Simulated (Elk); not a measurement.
Here is an Elk 11.2.3 (patched build) calculation.

elk.in

```
tasks
  0
  33
  43
  53

xctype
  22

rgkmax
  10.0

gmaxvr
  20.0

lmaxapw
  10

lmaxo
  10

nrmtscf
  1.5

nxlo
  2

lorbcnd
  .true.

nempty
  8

epspot
  1e-06

epsengy
  1e-05

maxscl
  120

stype
  3

swidth
  0.001837466

tforce
  .true.

plot3d
  0 0 0
  1 0 0
  0 1 0
  0 0 1
  23 23 23

tshift
  .false.

sppath
  './'

avec
  -3.03660090966 3.03660090966 7.39818329160
  3.03660090966 -3.03660090966 7.39818329160
  3.03660090966 3.03660090966 -7.39818329160

atoms
  2
  'W.in'
  1
  0.0000000000 0.0000000000 0.0000000000   0.000 0.000 0.000
  'Si.in'
  2
  0.6653000000 0.6653000000 0.0000000000   0.000 0.000 0.000
  0.3347000000 0.3347000000 0.0000000000   0.000 0.000 0.000

ngridk
  12 12 12
```

W.in

```
 'W'                                        : spsymb
 'tungsten'                                 : spname
  -74.0000                                  : spzn
   335119.8193                              : spmass
  0.232495E-06    2.5900    42.8814    700    : rminsp, rmt, rmaxsp, nrmt
  22                                        : nstsp
   1   0   1   2.00000  T                   : nsp, lsp, ksp, occsp, spcore
   2   0   1   2.00000  T
   2   1   1   2.00000  T
   2   1   2   4.00000  T
   3   0   1   2.00000  T
   3   1   1   2.00000  T
   3   1   2   4.00000  T
   3   2   2   4.00000  T
   3   2   3   6.00000  T
   4   0   1   2.00000  T
   4   1   1   2.00000  T
   4   1   2   4.00000  T
   4   2   2   4.00000  T
   4   2   3   6.00000  T
   4   3   3   6.00000  F
   4   3   4   8.00000  F
   5   0   1   2.00000  F
   5   1   1   2.00000  F
   5   1   2   4.00000  F
   5   2   2   3.00000  F
   5   2   3   1.00000  F
   6   0   1   2.00000  F
   1                                        : apword
    0.1500   0  F                           : apwe0, apwdm, apwve
   0                                        : nlx
   8                                        : nlorb
   0   2                                    : lorbl, lorbord
    0.1500   0  F                           : lorbe0, lorbdm, lorbve
    0.1500   1  F
   1   2                                    : lorbl, lorbord
    0.1500   0  F                           : lorbe0, lorbdm, lorbve
    0.1500   1  F
   2   2                                    : lorbl, lorbord
    0.1500   0  F                           : lorbe0, lorbdm, lorbve
    0.1500   1  F
   3   2                                    : lorbl, lorbord
    0.1500   0  F                           : lorbe0, lorbdm, lorbve
    0.1500   1  F
   3   2                                    : lorbl, lorbord
    0.1500   0  F                           : lorbe0, lorbdm, lorbve
   -1.1774   0  T
   0   2                                    : lorbl, lorbord
    0.1500   0  F                           : lorbe0, lorbdm, lorbve
   -2.8962   0  T
   1   2                                    : lorbl, lorbord
    0.1500   0  F                           : lorbe0, lorbdm, lorbve
   -1.4828   0  T
   2   2                                    : lorbl, lorbord
    0.1500   0  F                           : lorbe0, lorbdm, lorbve
   -0.1560   0  T
```

Si.in

```
 'Si'                                       : spsymb
 'silicon'                                  : spname
  -14.0000                                  : spzn
   51196.73458                              : spmass
  0.534522E-06    2.0300    46.0261    400    : rminsp, rmt, rmaxsp, nrmt
   7                                        : nstsp
   1   0   1   2.00000  T                   : nsp, lsp, ksp, occsp, spcore
   2   0   1   2.00000  T
   2   1   1   2.00000  T
   2   1   2   4.00000  T
   3   0   1   2.00000  F
   3   1   1   1.00000  F
   3   1   2   1.00000  F
   1                                        : apword
    0.1500   0  F                           : apwe0, apwdm, apwve
   0                                        : nlx
  3    : nlorb
   0   2                                    : lorbl, lorbord
    0.1500   0  F                           : lorbe0, lorbdm, lorbve
    0.1500   1  F
   1   2                                    : lorbl, lorbord
    0.1500   0  F                           : lorbe0, lorbdm, lorbve
    0.1500   1  F
   2   2
    0.3000   0  F
    0.3000   1  F
```

Potentials or basis: APW+lo converged.

The run is started by

```console
$ OMP_NUM_THREADS=4 elk
```

Problem. What does it give for the band gap on the k mesh?

Solution. None (metal or under the smearing width).

Problem. Predict the largest force.

Solution. 0.026 eV/Å.

Problem. What does it give for the density of states at the Fermi level?

Solution. 0.22 states/eV per cell.

Forces in eV/Å, atoms in the order of the input:
```
W    0.000  0.000  0.000
Si   0.000  0.000  0.026
Si   0.000  0.000 -0.026
```

Caveat: forces at this basis size can be off by some per cent; some core charge leaks from the spheres. Spin-orbit coupling is left out, which matters for the levels of W.

Cost: the PBEsol single point behind this (3 atoms in its input) needed 5 min of wall time on 4 threads of Arm Neoverse V2. The host was shared with other jobs, which can slow a run.
